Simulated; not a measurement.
# LDA, PBE, PBEsol and r²SCAN on ZrOs

```
Zr Os
1.0
     3.26300    0.00000    0.00000
     0.00000    3.26300    0.00000
     0.00000    0.00000    3.26300
Zr Os
1 1
Direct
  0.50000 0.50000 0.50000
  0.00000 0.00000 0.00000
```

Atom numbers follow the list: Zr1, Os2.

Conventional cell: a = 3.263 Å, b = 3.263 Å, c = 3.263 Å, α = 90.00°, β = 90.00°, γ = 90.00°. Zr (atom 1) is surrounded by 8 Os at 2.83 Å. Os (atom 2) has 8 Zr at 2.83 Å as nearest neighbours.

The cell is COD entry 1523503, as deposited and not checked against the literature; nothing was relaxed.

Spin–orbit coupling is left out, though it moves levels of the heavy atoms by tenths of an eV or more.

One fixed cell is solved with several functionals by all-electron LAPW, scalar-relativistically. A positive pressure means that the functional wants a larger cell.

Settings: a Γ-centred 13×13×13 k mesh, Fermi–Dirac smearing of 0.03 eV, basis error target 0.25 meV/atom, no spin polarisation.

Task: Order the settings by the pressure that they give at this fixed cell, lowest first.
A. r²SCAN
B. LDA
C. PBE
D. PBEsol

Result: B (-7.43 GPa), D (-3.17 GPa), A (2.12 GPa), C (3.86 GPa).

| setting | P (GPa) | lowest level at Γ above −25 eV, from the valence-band top or, without a gap, the Fermi level (eV) |
| --- | --- | --- |
| PBE | 3.86 | -7.97 |
| LDA | -7.43 | -7.97 |
| PBEsol | -3.17 | -7.99 |
| r²SCAN | 2.12 | -8.42 |

Cost: 4 timed runs behind this (inputs of 2 atoms) needed 34 to 59 s of wall time each, on one thread of Intel Xeon 6975P-C (Granite Rapids), where recorded. Some hosts were shared with other jobs. The program was a development build.
